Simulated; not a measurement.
Runs of the program on P2W. It takes space group Cmc2_1 (No. 36, orthorhombic). The conventional cell has a = 3.165 Å, b = 11.160 Å, c = 4.973 Å, α = 90.00°, β = 90.00°, γ = 90.00°. W (site symmetry m) has 7 P at 2.48 to 2.49 Å as nearest neighbours. P (site symmetry m) is surrounded by 1 P at 2.15 Å. Around P (site symmetry m) lie 1 P at 2.15 Å.

```csv
level,U,hubbard projectors,double counting,gap on the mesh (eV),pressure (GPa),largest force (eV/Å)
PBEsol+U,W d U = 4 eV,ortho-atomic (the default),fll (the default),none,-1.9,(b)
PBEsol+U,W d U = 5 eV,ortho-atomic (the default),fll (the default),none,-1.4,(d)
PBEsol,-,-,-,none,-2.1,(a)
PBEsol+U,W d U = 2 eV,ortho-atomic (the default),fll (the default),none,-2.2,0.26
PBEsol+U,W d U = 6 eV,ortho-atomic (the default),fll (the default),none,(c),0.52
PBEsol+U,W d U = 3 eV,ortho-atomic (the default),fll (the default),none,-2.1,0.31
PBEsol+U,W d U = 1 eV,ortho-atomic (the default),fll (the default),none,-2.2,0.22
PBEsol+U,W d U = 8 eV,ortho-atomic (the default),fll (the default),none,1.6,0.69
```

Alike in all rows: task projected density of states; potentials or basis built-in PAW; no spin polarisation; cell as given; k mesh 9 × 9 × 6; cutoff (eV) 420; smearing fermi-dirac 0.05 eV.

Task: Estimate the missing entries.

Result: (a) 0.19; (b) 0.37; (c) -0.8; (d) 0.44.

Caveats: the PAW data sets come from PBE, with cores solved anew for the run's functional, which leaves a small shift of forces and pressure; the density of states is complete only up to the lowest level of the last band computed; U without spin polarisation on a metal has little footing (some runs); the U is typed as a test and isn't derived for this compound (some runs).

A k mesh can miss the band edges, and the runs leave out spin-orbit coupling on W.

A gap of «none» marks a metal or a gap under the smearing width.

Time and hardware: 8 timed runs behind this (inputs of 6 atoms) needed 60 to 71 s of wall time each (median 68 s), on 2 threads of Arm Neoverse V2. Launch command: `dft run input.yaml --threads 2 --pin off --max-ram 5632MiB --backend cpu --events-out ev --progress --plain --runs-dir out`. The hosts were shared, and the program was a development build.
